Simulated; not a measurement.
## A series in volume scale on TaN

Free energy against uniform scaling of the volume at fixed shape and fractions; periodic cell, basis, potentials, k mesh and filling as listed. The results are calculated, by an electronic-structure code.

The cell before it is scaled or strained (space group P6/mmm, No. 191):
```
CELL_PARAMETERS angstrom
5.19100 0.00000 0.00000
-2.59550 4.49550 0.00000
0.00000 0.00000 2.90800
ATOMIC_POSITIONS crystal
Ta 0.00000 0.00000 0.00000
Ta 0.33333 0.66667 0.50000
Ta 0.66667 0.33333 0.50000
N 0.50000 0.00000 0.00000
N 0.50000 0.50000 0.00000
N 0.00000 0.50000 0.00000
```

Settings of every row: functional PBE; dispersion none; potentials PAW; wave cutoff 420 eV; density cutoff 1680 eV; k mesh 5x5x8; k shift 0x0x0; occupations fermi dirac; smearing width 0.1 eV; spin none.

Limits: coarse k mesh, up to 40 meV an atom off; no spin-orbit coupling, which can matter with elements this heavy.

```csv
row,volume scale,V (Å³/atom),energy above lowest point (meV/atom)
1,0.92,10.405,153.2
2,0.9467,10.707,83.9
3,0.9733,11.008,?
4,1,11.31,10
5,1.0267,11.612,0
6,1.0533,11.913,4.9
7,1.08,12.215,22.8
```

Question: what energy above lowest point should row 3 give?

Worked fit of energy above lowest point. Take u = (V_r/V)^(2/3) − 1 with V_r = 11.461 Å³ an atom, which is twice the finite (Eulerian) strain; such expansions in the strain, on which the Birch-Murnaghan equation of state is built, carry the rest volume and the bulk modulus. The shown rows have u = 0.06656, 0.04641, 0.00888, -0.00869, -0.02546, -0.04159. Least squares give energy above lowest point = 3.02 + 566.7 × u + 25193 × u² + 2928 × u³ meV/atom; a parabola predicts inner rows, each left out in turn, worse (root mean square 0.15 against 0.076 meV/atom). All shown rows lie on it to the printed digit. Its lowest point lies at u = -0.0113, or V = 11.66 Å³ an atom, and the curvature there gives the bulk modulus at fixed shape and fractions, B = (4/9)(1 + u)² E″(u)/V = 300 GPa. Letting shape and atoms relax would as a rule lower it, by much in layered, chain or molecular crystals. The withheld row has u = 0.02725, so the fit gives 3.02 + 566.7 × (0.02725) + 25193 × (0.02725)² + 2928 × (0.02725)³ = 37.2 meV/atom.

The calculation gave 37.1 meV/atom. The fit lies 0.1 meV/atom (0.065 % of the column's range) above it, one unit of the last digit.

Time and hardware: 7 timed runs behind this (inputs of 6 atoms) took 2.2 to 2.6 s of wall time each (median 2.4 s), on one thread of Arm Neoverse V1. The hosts were shared, so the times are rough. The program was a development build.
